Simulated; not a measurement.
Input and command of a calculation (plane waves; scalar-relativistic PAW potentials unless the input names others):

```yaml
crystal:
  lattice:
    - [3.225, 0.0, 0.0]
    - [0.0, 3.225, 0.0]
    - [0.0, 0.0, 3.225]
  atoms:
    - { symbol: Hf, position: [0.0, 0.0, 0.0] }
    - { symbol: Ru, position: [0.5, 0.5, 0.5] }
basis:
  ecutwfc: 420
kpoints:
  mp_grid: { grid: [14, 14, 14] }
hamiltonian:
  xc: pbe
  hubbard: { sites: [{ species: Ru, l: d, u_eff: 4.0 }], double_counting: amf }
scf:
  occupations: { method: gaussian, width: 0.1 }
output:
  forces: true
  eigenvalues: true
  stress: true
```

```bash
dft run input.yaml --threads 1 --pin off --max-ram 2560MiB --backend cpu --events-out ev --progress --plain --runs-dir out
```

Abridged log:
```
Basis set: ecut = 420 eV, 691 PW (Γ), exchange–correlation on 48×48×48 points (8 copies of the dense FFT grid, shifted against one another)
Bands: 26, of which v1, the nominal top of the filled ones, is band 21 counted from 1 (20 counted from 0)
Symmetry: 48 space group operations
k-points: 120 of 2744
SCF iter   1: F=—  HF=-21608.720979 eV  |F-HF|=—  |Δ(HF+E_count)|=         —  Δρ=3.09e-1  dr2=5.71e1  ethr=3.10e-3  ⟨swp⟩=4.8  Hψ=11281  notcnv=0
SCF iter   2: F=—  HF=-21602.063176 eV  |F-HF|=—  |Δ(HF+E_count)|=    6.66e0  Δρ=8.79e-2  dr2=3.76e0  ethr=3.10e-3  ⟨swp⟩=3.8  Hψ=7892  notcnv=0  defer=93
SCF iter   3: F=—  HF=-21601.693034 eV  |F-HF|=—  |Δ(HF+E_count)|=   3.70e-1  Δρ=3.41e-2  dr2=1.23e-1  ethr=3.10e-3  ⟨swp⟩=2.2  Hψ=6120  notcnv=0  defer=86
SCF iter   4: F=—  HF=-21601.850919 eV  |F-HF|=—  |Δ(HF+E_count)|=   1.58e-1  Δρ=1.73e-2  dr2=5.48e-2  ethr=2.93e-4  ⟨swp⟩=2.0  Hψ=6223  notcnv=0  defer=86
SCF iter   5: F=—  HF=-21601.869960 eV  |F-HF|=—  |Δ(HF+E_count)|=   1.90e-2  Δρ=4.75e-3  dr2=6.47e-3  ethr=1.31e-4  ⟨swp⟩=2.0  Hψ=5693  notcnv=0  defer=92
SCF iter   6: F=—  HF=-21601.867809 eV  |F-HF|=—  |Δ(HF+E_count)|=   2.15e-3  Δρ=1.85e-3  dr2=6.88e-4  ethr=1.54e-5  ⟨swp⟩=2.0  Hψ=4501  notcnv=0  defer=92
SCF iter   7: F=—  HF=-21601.867898 eV  |F-HF|=—  |Δ(HF+E_count)|=   8.94e-5  Δρ=5.64e-4  dr2=7.60e-5  ethr=1.64e-6  ⟨swp⟩=2.2  Hψ=5328  notcnv=0  defer=92
SCF iter   8: F=—  HF=-21601.867897 eV  |F-HF|=—  |Δ(HF+E_count)|=   7.51e-7  Δρ=1.53e-4  dr2=5.73e-6  ethr=1.81e-7  ⟨swp⟩=2.0  Hψ=5458  notcnv=0  defer=92
SCF iter   9: F=—  HF=-21601.867898 eV  |F-HF|=—  |Δ(HF+E_count)|=   5.26e-7  Δρ=4.83e-5  dr2=8.35e-7  ethr=1.36e-8  ⟨swp⟩=2.3  Hψ=5516  notcnv=0  defer=92
SCF iter  10: F=-21601.867898 eV  HF=-21601.867898 eV  |F-HF|=2.63e-8  |Δ(HF+E_count)|=   1.12e-7  Δρ=1.02e-5  dr2=3.63e-8  ethr=2.38e-10  ⟨swp⟩=7.2  Hψ=16033  notcnv=0
SCF 1 converged in 10 iterations: F = -21601.867898 eV  dr2 = 3.63e-8
SCF converged after 10 iterations
Free energy (F): -21601.867898 eV
Harris-Foulkes:  -21601.867898 eV  (|F-HF|=2.63e-8)
Internal energy: -21601.864843 eV  (E = F + TS)
E sigma→0 (E₀):  -21601.866371 eV
Entropy (-TS):   -0.003055 eV (-1.527 meV/atom)
Fermi energy:    23.067338 eV
DFT+U double counting: amf (around mean field; hamiltonian.hubbard.double_counting)
--- Forces (eV/Å), atoms counted from 1 ---
  atom   1  Hf     0.00000000     0.00000000     0.00000000
  atom   2  Ru     0.00000000     0.00000000     0.00000000
--- Stress (GPa, compression-positive) ---
        6.523673       0.000000       0.000000
        0.000000       6.523673       0.000000
        0.000000       0.000000       6.523673
  P = ⅓ Tr σ = 6.5237 GPa (65.237 kbar)
Occupation matrices written to <dir>
```

Apart from outputs and empty bands, the input differs from a reference run on usual settings in hamiltonian.hubbard: not typed → {"sites": [{"species": "Ru", "l": "d", "u_eff": 4.0}], "double_counting": "amf"}. The reference, at the same geometry (not necessarily relaxed), gave pressure 4.36 GPa, largest force 0.000 eV/Å, no gap on the mesh. This run converged in 10 SCF iterations (reference: 7) with an energy at zero smearing 146 meV/atom below the reference's (the Hamiltonian itself differs), pressure 6.52 GPa, largest force 0.000 eV/Å, no gap on the mesh.

Time: 11 s on 1 thread of Arm Neoverse V1 (shared host), peak memory 0.44 GiB.